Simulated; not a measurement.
Crystal: TaRu.

```
Ta Ru
1.0
     1.65412   -2.34161    0.00000
     1.65412    2.34161    0.00000
     0.00000    0.00000    4.16242
Ta Ru
1 1
Direct
  0.50000 0.50000 0.50000
  0.00000 0.00000 0.00000
```

The cell comes from a database or a generator and needn't be the stable form of this composition.

| Quantity | Value |
| --- | --- |
| Program | unnamed code |
| Task | single point |
| Functional | PBE |
| Potentials or basis | built-in PAW |
| Cutoff | 420 eV (not typed: the program's choice for these potentials) |
| k mesh | 10 × 10 × 7 |
| Occupations | fermi-dirac, width 0.05 eV |
| Spin | no spin polarisation |

On this cell: pressure -0.6 GPa; largest force under 0.003 eV/Å; band gap on the k mesh none (metal or under the smearing width).

The same run follows on a disturbed copy (atoms moved at random, drawn with an rms of 0.05 Å):

```xyz
2
Lattice="1.6541 -2.3416 0.0000 1.6541 2.3416 0.0000 0.0000 0.0000 4.1624" Properties=species:S:1:pos:R:3 pbc="T T T"
Ta    1.6834    0.0026    2.0644
Ru   -0.0193   -0.0762   -0.0576
```

Q: What changes?

A: The energy (extrapolated to zero smearing) moves by +12.5 meV/atom; pressure -0.2 GPa; largest force 0.540 eV/Å; band gap on the k mesh none (metal or under the smearing width).

Forces in eV/Å, atoms in the order of the input:
```
Ta  -0.216 -0.287 -0.403
Ru   0.216  0.287  0.403
```

Stress tensor (GPa, compression positive):
```
 0.74 -0.10  0.23
-0.10 -2.08  0.22
 0.23  0.22  0.78
```

Of two timed runs behind this (PBE single point; inputs of 2 atoms), the shorter took 1.9 s of wall time and the longer 9 s, on 2 threads of Arm Neoverse V1. Launch command: `dft run input.yaml --threads 2 --pin off --max-ram 5120MiB --backend cpu --events-out ev --progress --plain --runs-dir out`. The hosts were shared, so the times are rough. The program was a development build.
